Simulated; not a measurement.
# Ti2CN (R-3m): notebook, part 3 of 3

Earlier steps stand in the parts before.

## Step 5: Relaxation of cell and atoms, PBEsol, target pressure 10 GPa, at which the enthalpy is minimised

Contents of input.yaml:

```yaml
crystal:
  lattice:
    - [1.5136240179, 0.8738912342, 4.9555283065]
    - [-1.5136240179, 0.8738912342, 4.9555283065]
    - [0.0, -1.7477824684, 4.9555283065]
  atoms:
    - { symbol: Ti, position: [0.25076658, 0.25076658, 0.25076658] }
    - { symbol: Ti, position: [0.74923342, 0.74923342, 0.74923342] }
    - { symbol: "N", position: [0.5, 0.5, 0.5] }
    - { symbol: C, position: [0.0, 0.0, 0.0] }
hamiltonian:
  xc: pbesol
  pseudopotentials: { kind: paw }
kpoints:
  mp_grid: { grid: [10, 10, 10] }
scf:
  occupations: { method: fermi_dirac, width: 0.05 }
output:
  forces: true
  stress: true
  eigenvalues: true
relax:
  f_tol: 0.01
  max_steps: 40
  cell: { stress_tol: 0.05, p_target: 10.0 }
```

Potentials or basis: built-in PAW.

Launch:

```bash
$ dft run input.yaml --threads 2 --pin off --max-ram 5632MiB --backend cpu --events-out ev --progress --plain --runs-dir out
```

Log:

```text
Warning: RAYON_NUM_THREADS=2 ignored (pool sized by the plan → 2); use --threads N
basis.fft_grid_basis auto: the FFT boxes are laid along the combinations [[1, 0, -1], [0, 1, -1], [0, 0, 1]] of the cell's own vectors, 3.027, 3.027 and 5.255 Å long. The dense box has 24×24×36 points. Along the cell's own vectors, as sized, it would have 36×36×36, 2.25 times as many. Of the 12 symmetry operations that the crystal satisfies within crystal.symmetry.tolerance (time reversal apart; of a slab, those that keep its plane) the dense box along the cell's own vectors carries 12, and the one as laid loses 8 of those. basis.fft_grid_basis: typed keeps the cell's own vectors: state it where this run's energies or levels are differenced outside the engine with another run's, or held beside a run that keeps those vectors.
Engine: dft, x86_64-unknown-linux-gnu
Pseudopotentials: kind: paw
Pseudopotential: Ti, paw, valence charge 12, recommended cutoff 420 eV (normal), Ti.paw
Pseudopotential: N, paw, valence charge 5, recommended cutoff 420 eV (normal), N.paw
Pseudopotential: C, paw, valence charge 4, recommended cutoff 420 eV (normal), C.paw
Functional definition: PBEsol
  exchange = pbesol_x
  correlation = pbesol_c
Crystal: 4 atoms, lattice volume = 39.329 Å³
Basis set: ecut = 420 eV, 779 PW (Γ), FFT grids on a1−a3, a2−a3, a3, exchange–correlation on 48×48×72 points (8 copies of the dense FFT grid, shifted against one another)
Bands: 21, of which v1, the nominal top of the filled ones, is band 17 counted from 1 (16 counted from 0)
Symmetry: 12 space group operations
Space group: R-3m (ITA 166), of the structure as read, at distance tolerance 3.4e-5 Å
k-points: 116 of 1000
Non-local potential: Ti, projectors of the file, l = 0: 3, l = 1: 2, l = 2: 3, l = 3: 1
Non-local potential: N, projectors of the file, l = 0: 2, l = 1: 2, l = 2: 1
Non-local potential: C, projectors of the file, l = 0: 2, l = 1: 2, l = 2: 1
PAW form: soft (Blöchl's): semilocal exchange-correlation on the pseudo side does not see the compensation charge
PAW frozen core: Ti, regenerated for the run's functional, and the local potential with it (the file was generated under x = pbe(κ = 0.804, μ = 0.2195149727645171), c = pbe(β = 0.06672455060314922))
PAW frozen core: N, regenerated for the run's functional, and the local potential with it (the file was generated under x = pbe(κ = 0.804, μ = 0.2195149727645171), c = pbe(β = 0.06672455060314922))
PAW frozen core: C, regenerated for the run's functional, and the local potential with it (the file was generated under x = pbe(κ = 0.804, μ = 0.2195149727645171), c = pbe(β = 0.06672455060314922))
PAW one-centre angular grid: Ti, 590 points (default); XC on 64 Gauss nodes
PAW one-centre angular grid: N, 110 points (default); XC on 64 Gauss nodes
PAW one-centre angular grid: C, 110 points (default); XC on 64 Gauss nodes
Initial density: superposition of atomic densities (neutral atoms: chi_scale 0, normalization atom), corrected by the library's trained network
Initial wavefunctions: pseudopotential atomic-orbital guess
Functional: x = pbesol(κ = 0.804, μ = 0.12345679012345678), c = pbesol(β = 0.046)
SCF iter   1: F=—  HF=-5578.766674 eV  |F-HF|=—  |Δ(HF+E_count)|=         —  Δρ=1.35e-2  dr2=8.46e-2  ethr=1.77e-3  ⟨swp⟩=4.6  Hψ=10195  notcnv=0
preconditioner: auto → Kerker (q_TF=auto, 2.650 Å⁻¹)  [metal: Δε(μ)=0.009 eV  Ē_g=7.648 eV  σ=0.050 eV  W_gap=0.05  n_scr=16 (ndim 8)  ℏωp=24.4 eV  f_vac=0.000  D(μ)=1.64/eV (n_scr^D=16)]
SCF iter   2: F=—  HF=-5578.750770 eV  |F-HF|=—  |Δ(HF+E_count)|=   1.59e-2  Δρ=4.75e-3  dr2=1.26e-2  ethr=2.56e-4  ⟨swp⟩=2.0  Hψ=3837  notcnv=0  defer=1
SCF iter   3: F=—  HF=-5578.748235 eV  |F-HF|=—  |Δ(HF+E_count)|=   2.54e-3  Δρ=1.05e-3  dr2=6.95e-4  ethr=3.81e-5  ⟨swp⟩=2.0  Hψ=3868  notcnv=0  defer=1
SCF iter   4: F=—  HF=-5578.748060 eV  |F-HF|=—  |Δ(HF+E_count)|=   1.75e-4  Δρ=1.90e-4  dr2=4.43e-5  ethr=2.11e-6  ⟨swp⟩=2.0  Hψ=3081  notcnv=0  defer=1
SCF iter   5: F=—  HF=-5578.748029 eV  |F-HF|=—  |Δ(HF+E_count)|=   3.04e-5  Δρ=9.49e-5  dr2=4.70e-6  ethr=1.34e-7  ⟨swp⟩=2.1  Hψ=3162  notcnv=0  defer=1
SCF iter   6: F=—  HF=-5578.748028 eV  |F-HF|=—  |Δ(HF+E_count)|=   1.32e-6  Δρ=2.73e-5  dr2=5.43e-7  ethr=1.42e-8  ⟨swp⟩=2.7  Hψ=4337  notcnv=0  defer=1
SCF iter   7: F=-5578.748028 eV  HF=-5578.748028 eV  |F-HF|=7.18e-9  |Δ(HF+E_count)|=   9.85e-8  Δρ=7.15e-6  dr2=2.14e-8  ethr=3.03e-10  ⟨swp⟩=5.1  Hψ=9633  notcnv=0
SCF 1 converged in 7 iterations: F = -5578.748028 eV  dr2 = 2.14e-8
[... 92 lines left out ...]
iter 6 did not close the SCF: its close was put off for the readings that it lacked (scf_convergence_deferred on its scf_iter line)
SCF iter   6: F=-5578.731951 eV  HF=-5578.731951 eV  |F-HF|=9.09e-13  |Δ(HF+E_count)|=  1.82e-12  Δρ=3.09e-9  dr2=4.08e-15  ethr=1.00e-12  ⟨swp⟩=1.0  Hψ=2436  notcnv=0
SCF iter   7: F=-5578.731951 eV  HF=-5578.731951 eV  |F-HF|=9.09e-13  |Δ(HF+E_count)|=    0.00e0  Δρ=1.22e-9  dr2=9.94e-16  ethr=1.00e-12  ⟨swp⟩=1.3  Hψ=5380  notcnv=0
SCF 8 converged in 7 iterations: F = -5578.731951 eV  dr2 = 9.94e-16
relax step   8: F+E_penalty+E_count = -5578.73195095 eV  Δ(F+E_penalty+E_count) = +3.268e-5 eV  max|allowed force component| = 1.782e-4 eV/Å  Δτ_max = 0.0000 Å  P = +9.998 GPa  Ω = 37.112 Å³  stress off target by 2.01e-3 GPa  SCF on the basis re-selected at this cell (its energy is not comparable with the rows above)  (7 SCF iters)
basis re-selected at this cell: Δ(F+E_penalty+E_count) = +3.268e-5 eV, ΔP = -0.001 GPa vs the last step (what re-selecting the basis moved, of the pressure what is left beyond the Pulay correction that the steps carried, after the strain that the cell walked since its last selection, with what the two solves' SCF thresholds leave and, on support functions, any second-order correction that the steps lacked; it is no measure of the basis error at this ecutwfc). This SCF's stress stands 2.01e-3 GPa from its target on what of the cell is left free (relax.cell.stress_tol is 5.00e-2 GPa) and its largest allowed force component is 1.78e-4 eV/Å (relax.f_tol is 1.00e-2 eV/Å): within both
SCF converged after 7 iterations
Free energy (F): -5578.731951 eV
Harris-Foulkes:  -5578.731951 eV  (|F-HF|=9.09e-13)
Internal energy: -5578.720019 eV  (E = F + TS)
E sigma→0 (E₀):  -5578.725985 eV
Entropy (-TS):   -0.011932 eV (-2.983 meV/atom)
Fermi energy:    16.993420 eV
--- Per-component energies (eV) ---
  E_band       = -170.672776
  E_kinetic    = 774.937536
  E_local      = -1492.291007  (includes V_loc(G=0)·N_el)
  E_nonlocal   = 85.832455
  E_hartree    = 605.941707
  E_xc         = -307.046075
  E_vxc        = -386.965958  (∫ρ·V_xc dr)
  E_paw        = -2260.926369  (= ΣΔE_a)
  E_vpaw       = -364.069514  (= ΣTr[D̂ρ^β])
  E_aug_tail   = 0.000299  (compensation charges beyond the density's cutoff)
  E_ewald      = -2985.496531
  E_core_change = 0.327968  (= ΣΔE_core)
  E_smearing   = -0.011932  (= −TS)
  E_closure    = 0.000000  (closes the sum)
  Σ components = -5578.731951   (vs F -5578.731951, Δ=0.00e0)
--- Forces (eV/Å), atoms counted from 1 ---
  atom   1  Ti     0.00000000    -0.00000000     0.00017817
  atom   2  Ti    -0.00000000     0.00000000    -0.00017817
  atom   3  N      0.00000000     0.00000000     0.00000000
  atom   4  C     -0.00000000    -0.00000000     0.00000000
  max |Σ_I F_I| component: 9.25e-18 eV/Å
--- Stress (GPa, compression-positive) ---
        9.997993       0.000000       0.000000
        0.000000       9.997993      -0.000000
        0.000000      -0.000000       9.998258
  P = ⅓ Tr σ = 9.9981 GPa (99.981 kbar)
--- Band table (eV; the first three rows and the last of 116) ---
  k-point 0: bands = ["-39.9958", "-39.8838", "-16.7866", "-16.1275", "-16.1275", "-16.0708", "-16.0654", "-16.0654", "0.9237", "6.0939", "9.5178", "12.2687", "12.2687", "16.5957", "16.8057", "16.8057", "16.8226", "16.8461", "16.8461", "18.0841", "18.0841"]
  k-point 1: bands = ["-39.9859", "-39.8794", "-16.7586", "-16.1771", "-16.1375", "-16.1228", "-16.0784", "-16.0781", "1.0624", "6.0478", "9.7673", "12.2778", "12.3443", "15.2827", "15.7177", "15.9153", "16.8041", "17.5328", "17.7548", "18.5854", "19.1733"]
  k-point 2: bands = ["-39.9592", "-39.8686", "-16.6804", "-16.3057", "-16.2697", "-16.1631", "-16.1120", "-16.1032", "1.4066", "6.0332", "10.3707", "12.1316", "12.5170", "13.6790", "14.6959", "15.1465", "16.7553", "18.1088", "18.5574", "19.0097", "19.1693"]
  k-point 115: bands = ["-39.9407", "-39.9395", "-16.4473", "-16.4297", "-16.0981", "-16.0981", "-16.0951", "-16.0951", "1.2776", "5.0597", "12.2930", "12.8515", "12.9584", "12.9584", "14.4316", "14.4316", "17.9840", "17.9840", "18.0918", "18.0918", "18.3987"]
--- Relaxed structure (6 steps of the walk, 6 accepted, 2 SCFs on fresh bases) ---
  F+E_penalty+E_count = -5578.73195095 eV   max|allowed force component| = 1.782e-4 eV/Å   (the final SCF, on the basis selected at the relaxed cell)
  cell:  # Å, volume = 37.1119 Å³
    - [1.4847837848368017, 0.8572403178639189, 4.859554207905552]
    - [-1.4847837848368017, 0.8572403178639189, 4.859554207905552]
    - [8.198985779761649e-33, -1.7144806357278377, 4.859554207905552]
  atoms:
    - { symbol: Ti, position: [0.25031756342522515, 0.25031756342522515, 0.25031756342522515] }
    - { symbol: Ti, position: [0.749682436574775, 0.749682436574775, 0.749682436574775] }
    - { symbol: N, position: [0.5, 0.5, 0.5] }
    - { symbol: C, position: [6.338880887052157e-34, -6.427311734408923e-34, 4.543652732701494e-34] }
```

It took 8.7 s on 2 threads of AMD EPYC 9R45 (Zen 5), shared host; peak memory 0.48 GiB.

What came out:

```yaml
Free_energy: -5578.7320 eV
Relaxed_volume: 9.28 Å³/atom
Relaxed_cell: a = 5.153 Å, b = 5.153 Å, c = 5.153 Å, α = 33.49°, β = 33.49°, γ = 33.49°
Space_group_after_relaxing_to_0.05_Å: R-3m (No. 166)
Energy_change_on_relaxing_the_enthalpy_is_what_falls: +4.0 meV/atom
Ionic_steps: 8
Pressure_after_relaxing: 10.0 GPa
Band_gap_on_the_k_mesh: none (metal or under the smearing width)
```

Step by step:
| step | energy change (eV) | largest force (eV/Å) | volume (Å³) |
| --- | --- | --- | --- |
| 1 | 0.0000 | 0.1024 | 39.33 |
| 2 | 0.0029 | 0.0603 | 37.27 |
| 3 | 0.0115 | 0.0037 | 37.12 |
| 4 | 0.0108 | 0.0043 | 37.13 |
| 5 | 0.0106 | 0.0001 | 37.13 |
| 6 | 0.0148 | 0.0004 | 37.13 |
| 7 | 0.0160 | 0.0002 | 37.11 |
| 8 | 0.0161 | 0.0002 | 37.11 |

Final structure:
```yaml
crystal:
  lattice:
    - [1.48478, 0.85724, 4.85955]
    - [-1.48478, 0.85724, 4.85955]
    - [0.00000, -1.71448, 4.85955]
  atoms:
    - { symbol: Ti, position: [0.25032, 0.25032, 0.25032] }
    - { symbol: Ti, position: [0.74968, 0.74968, 0.74968] }
    - { symbol: N, position: [0.50000, 0.50000, 0.50000] }
    - { symbol: C, position: [0.00000, 0.00000, 0.00000] }
```

Caveat: the plane-wave basis is chosen anew once the cell has moved, so the energies of steps on either side of that aren't comparable; the pressure holds a Pulay correction of +0.4 GPa for the finite cutoff; the PAW data sets come from PBE, with cores solved anew for the run's functional, which leaves a small shift of forces and pressure.

## Step 6: Relaxation of cell and atoms, PBEsol, target pressure 20 GPa, at which the enthalpy is minimised

input.yaml: that of step 5 with these lines changed.

```diff
@@ -24,2 +24,2 @@
   max_steps: 40
-  cell: { stress_tol: 0.05, p_target: 10.0 }
+  cell: { stress_tol: 0.05, p_target: 20.0 }
```

Potentials or basis: built-in PAW.

Launch:

```bash
$ dft run input.yaml --threads 2 --pin off --max-ram 5632MiB --backend cpu --events-out ev --progress --plain --runs-dir out
```

Log:

```text
Warning: RAYON_NUM_THREADS=2 ignored (pool sized by the plan → 2); use --threads N
basis.fft_grid_basis auto: the FFT boxes are laid along the combinations [[1, 0, -1], [0, 1, -1], [0, 0, 1]] of the cell's own vectors, 3.027, 3.027 and 5.255 Å long. The dense box has 24×24×36 points. Along the cell's own vectors, as sized, it would have 36×36×36, 2.25 times as many. Of the 12 symmetry operations that the crystal satisfies within crystal.symmetry.tolerance (time reversal apart; of a slab, those that keep its plane) the dense box along the cell's own vectors carries 12, and the one as laid loses 8 of those. basis.fft_grid_basis: typed keeps the cell's own vectors: state it where this run's energies or levels are differenced outside the engine with another run's, or held beside a run that keeps those vectors.
Engine: dft, x86_64-unknown-linux-gnu
Pseudopotentials: kind: paw
Pseudopotential: Ti, paw, valence charge 12, recommended cutoff 420 eV (normal), Ti.paw
Pseudopotential: N, paw, valence charge 5, recommended cutoff 420 eV (normal), N.paw
Pseudopotential: C, paw, valence charge 4, recommended cutoff 420 eV (normal), C.paw
Functional definition: PBEsol
  exchange = pbesol_x
[... 165 lines left out ...]
  k-point 2: bands = ["-39.3300", "-39.2269", "-16.1011", "-15.6841", "-15.6456", "-15.5252", "-15.4694", "-15.4591", "1.8490", "6.5399", "10.7929", "12.5852", "12.9520", "14.1655", "15.1989", "15.6649", "17.3020", "18.7145", "19.1823", "19.6598", "19.8258"]
  k-point 115: bands = ["-39.3083", "-39.3082", "-15.8463", "-15.8200", "-15.4533", "-15.4533", "-15.4507", "-15.4507", "1.7262", "5.5349", "12.7581", "13.3422", "13.3968", "13.3968", "14.9255", "14.9255", "18.5901", "18.5901", "18.6879", "18.6879", "19.0186"]
--- Relaxed structure (6 steps of the walk, 6 accepted, 2 SCFs on fresh bases) ---
  F+E_penalty+E_count = -5578.63337712 eV   max|allowed force component| = 8.774e-5 eV/Å   (the final SCF, on the basis selected at the relaxed cell)
  cell:  # Å, volume = 36.0504 Å³
    - [1.470519952361967, 0.8490050903448974, 4.812581377361716]
    - [-1.470519952361967, 0.8490050903448974, 4.812581377361716]
    - [6.468104723824034e-33, -1.6980101806897947, 4.812581377361716]
  atoms:
    - { symbol: Ti, position: [0.25022530012097527, 0.25022530012097527, 0.25022530012097527] }
    - { symbol: Ti, position: [0.7497746998790248, 0.7497746998790248, 0.7497746998790248] }
    - { symbol: N, position: [0.5, 0.5, 0.5] }
    - { symbol: C, position: [9.116099783150703e-22, 9.116099783133691e-22, 9.116099783141116e-22] }
```

It took 8.3 s on 2 threads of AMD EPYC 9R45 (Zen 5), shared host; peak memory 0.48 GiB.

Results:

```yaml
Free_energy: -5578.6334 eV
Relaxed_volume: 9.01 Å³/atom
Relaxed_cell: a = 5.103 Å, b = 5.103 Å, c = 5.103 Å, α = 33.49°, β = 33.49°, γ = 33.49°
Space_group_after_relaxing_to_0.05_Å: R-3m (No. 166)
Energy_change_on_relaxing_the_enthalpy_is_what_falls: +28.7 meV/atom
Ionic_steps: 8
Pressure_after_relaxing: 20.0 GPa
Band_gap_on_the_k_mesh: none (metal or under the smearing width)
```

The path:
| step | energy change (eV) | largest force (eV/Å) | volume (Å³) |
| --- | --- | --- | --- |
| 1 | 0.0000 | 0.1024 | 39.33 |
| 2 | 0.1055 | 0.0936 | 36.08 |
| 3 | 0.1065 | 0.0059 | 36.07 |
| 4 | 0.1062 | 0.0036 | 36.07 |
| 5 | 0.1062 | 0.0003 | 36.07 |
| 6 | 0.1118 | 0.0007 | 36.07 |
| 7 | 0.1146 | 0.0001 | 36.05 |
| 8 | 0.1147 | 0.0001 | 36.05 |

Final structure:
```
Ti N C
1.0
     1.47052    0.84901    4.81258
    -1.47052    0.84901    4.81258
     0.00000   -1.69801    4.81258
Ti N C
2 1 1
Direct
  0.25023 0.25023 0.25023
  0.74977 0.74977 0.74977
  0.50000 0.50000 0.50000
  0.00000 0.00000 0.00000
```

Caveat: the plane-wave basis is chosen anew once the cell has moved, so the energies of steps on either side of that aren't comparable; the pressure holds a Pulay correction of +0.4 GPa for the finite cutoff; the PAW data sets come from PBE, with cores solved anew for the run's functional, which leaves a small shift of forces and pressure.

## Step 7: Relaxation of cell and atoms, PBEsol, target pressure 30 GPa, at which the enthalpy is minimised

input.yaml: that of step 6 with these lines changed.

```diff
@@ -21,2 +21,6 @@
   eigenvalues: true
+  write_density: true
+  write_potential: true
+  elf: true
+  volumetric_format: npy
 relax:
@@ -24,2 +28,2 @@
   max_steps: 40
-  cell: { stress_tol: 0.05, p_target: 20.0 }
+  cell: { stress_tol: 0.05, p_target: 30.0 }
```

Launch:

```bash
$ dft run input.yaml --threads 2 --pin off --max-ram 5632MiB --backend cpu --events-out ev --progress --plain --runs-dir out
```

Wall time 9.1 s (2 threads of AMD EPYC 9R45 (Zen 5), shared host); peak memory 0.49 GiB.

It converged, with:

```yaml
Free_energy: -5578.4891 eV
Relaxed_volume: 8.78 Å³/atom
Relaxed_cell: a = 5.059 Å, b = 5.059 Å, c = 5.059 Å, α = 33.50°, β = 33.50°, γ = 33.50°
Space_group_after_relaxing_to_0.05_Å: R-3m (No. 166)
Energy_change_on_relaxing_the_enthalpy_is_what_falls: +64.7 meV/atom
Ionic_steps: 8
Pressure_after_relaxing: 30.0 GPa
Band_gap_on_the_k_mesh: none (metal or under the smearing width)
```

The path:
| step | energy change (eV) | largest force (eV/Å) | volume (Å³) |
| --- | --- | --- | --- |
| 1 | 0.0000 | 0.1024 | 39.33 |
| 2 | 0.2928 | 0.1265 | 34.92 |
| 3 | 0.2411 | 0.0049 | 35.18 |
| 4 | 0.2478 | 0.0016 | 35.15 |
| 5 | 0.2542 | 0.0012 | 35.15 |
| 6 | 0.2591 | 0.0017 | 35.12 |
| 7 | 0.2589 | 0.0000 | 35.12 |
| 8 | 0.2589 | 0.0000 | 35.12 |

Final structure:
```
Ti N C
1.0
     1.45780    0.84166    4.77075
    -1.45780    0.84166    4.77075
     0.00000   -1.68332    4.77075
Ti N C
2 1 1
Direct
  0.25015 0.25015 0.25015
  0.74985 0.74985 0.74985
  0.50000 0.50000 0.50000
  0.00000 0.00000 0.00000
```

Levels at points of the mesh, in eV from the Fermi level:
| k point | band 15 | band 16 | band 17 | band 18 | band 19 | band 20 |
| --- | --- | --- | --- | --- | --- | --- |
| (0.00, 0.00, 0.00) | -0.19 | -0.17 | -0.17 | -0.17 | -0.17 | 1.18 |
| (0.00, 0.00, -0.50) | -3.97 | -2.77 | 0.15 | 0.72 | 2.89 | 2.91 |
| (0.00, -0.50, -0.50) | -2.99 | -1.69 | -1.51 | 2.42 | 2.56 | 2.59 |
| (-0.50, -0.50, -0.50) | -2.69 | -2.69 | 1.08 | 1.08 | 1.17 | 1.17 |

Caveat: the plane-wave basis is chosen anew once the cell has moved, so the energies of steps on either side of that aren't comparable; the pressure holds a Pulay correction of +0.4 GPa for the finite cutoff; the PAW data sets come from PBE, with cores solved anew for the run's functional, which leaves a small shift of forces and pressure.

## Step 8: The runs side by side

| cell | target pressure (GPa) | gap on the mesh (eV) | pressure (GPa) |
| --- | --- | --- | --- |
| relaxed | 0 | none | 0.0 |
| relaxed to 2 GPa | 2 | none | 2.0 |
| relaxed to 5 GPa | 5 | none | 5.0 |
| relaxed to 10 GPa | 10 | none | 10.0 |
| relaxed to 20 GPa | 20 | none | 20.0 |
| relaxed to 30 GPa | 30 | none | 30.0 |

Alike in all rows: task relaxation of cell and atoms; level PBEsol; potentials or basis built-in PAW; no spin polarisation; k mesh 10 × 10 × 10; cutoff (eV) 420; smearing fermi-dirac 0.05 eV.

Caveats: the plane-wave basis is chosen anew once the cell has moved, so the energies of steps on either side of that aren't comparable; the PAW data sets come from PBE, with cores solved anew for the run's functional, which leaves a small shift of forces and pressure.

Total energies depend on the potentials used, so only differences within one code and one set of settings carry meaning.
